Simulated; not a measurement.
Runs of the program on Li2Se. The structure is cubic, space group Fm-3m (No. 225). The conventional cell has a = 6.005 Å, b = 6.005 Å, c = 6.005 Å, α = 90.00°, β = 90.00°, γ = 90.00°. Se (site symmetry m-3m) has 8 Li at 2.60 Å as nearest neighbours. Around Li (site symmetry -43m) lie 4 Se at 2.60 Å.

```csv
level,gap on the mesh (eV),pressure (GPa),relaxed volume (Å³/atom)
PBE+D3(BJ)-ATM,2.92,0.0,(a)
PBE+D4,2.95,0.0,17.43
PBE+D3(BJ),2.91,0.0,16.73
PBE,(b),0.0,18.05
```

Alike in all rows: task relaxation of cell and atoms; potentials or basis built-in PAW; no spin polarisation; cell relaxed; k mesh 8 × 8 × 8; cutoff (eV) 420; smearing fermi-dirac 0.05 eV.

**Question.** Estimate the missing entries.

**Answer.** (a) 16.88; (b) 2.98.

Caveats: the plane-wave basis is chosen anew once the cell has moved, so the energies of steps on either side of that aren't comparable.

A k mesh can miss the band edges, and the runs leave out spin-orbit coupling on Se.

Timing: 4 timed runs behind this (inputs of 3 atoms) needed 1.8 to 3.5 s of wall time each, on 2 threads of Arm Neoverse V2. Among them: PBE cell relaxation, 1.8 s; PBE+D4 cell relaxation, 3.4 s. Each time covers all that its run computed. The hosts were shared with other jobs. The program was a development build.
